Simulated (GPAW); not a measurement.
SnPt:

```
Pt Sn
1.0
     4.10140    0.00000    0.00000
    -2.05070    3.55192    0.00000
     0.00000    0.00000    5.44050
Pt Sn
2 2
Direct
  0.00000 0.00000 0.50000
  0.00000 0.00000 0.00000
  0.66667 0.33333 0.75000
  0.33333 0.66667 0.25000
```

```yaml
Program: GPAW 26.7.0
Task: relaxation of cell and atoms
Functional: SCAN
Dispersion: D4
Potentials_or_basis: GPAW PAW data sets (gpaw-data 1.2.1)
Cutoff: 600 eV
Basis: pw
k_mesh: 5 × 5 × 3
Occupations: fermi-dirac, width 0.05 eV
Spin: no spin polarisation
```

At the start: pressure -2.0 GPa; volume 19.81 Å³/atom.

Question: Where does the relaxation end?

Answer: Over 5 steps the energy falls by 2.1 meV/atom and the volume is 19.57 Å³/atom (-1.3 %); space group P6_3/mmc (No. 194, to 0.05 Å).

Step by step:
```csv
step,energy change (eV),largest force (eV/Å),pressure (GPa),volume (Å³)
1,0.0000,0.0002,-2.00,79.26
2,-0.0028,0.0002,-1.61,79.05
3,-0.0084,0.0001,0.11,78.17
4,-0.0084,0.0000,0.07,78.19
5,-0.0084,0.0002,-0.04,78.26
```

Final structure:
```
Pt Sn
1.0
     4.09113    0.00000    0.00000
    -2.04556    3.54302    0.00000
     0.00000    0.00000    5.39922
Pt Sn
2 2
Direct
  0.00000 0.00000 0.50000
  0.00000 0.00000 0.00000
  0.66667 0.33333 0.75000
  0.33333 0.66667 0.25000
```

Caveat: the k mesh is coarse (spacing up to 0.38 Å⁻¹), so the values aren't converged; the real-space grid changes only in steps as the cell moves; the PAW data sets were made with another functional, which shifts forces and pressure a little; pairwise dispersion overbinds metals, which lowers pressure and volume.

Run time: the SCAN+D4 cell relaxation behind this (4 atoms in its input) needed 11 min on one thread of Arm Neoverse V1. The host was shared with other jobs, which can slow a run.
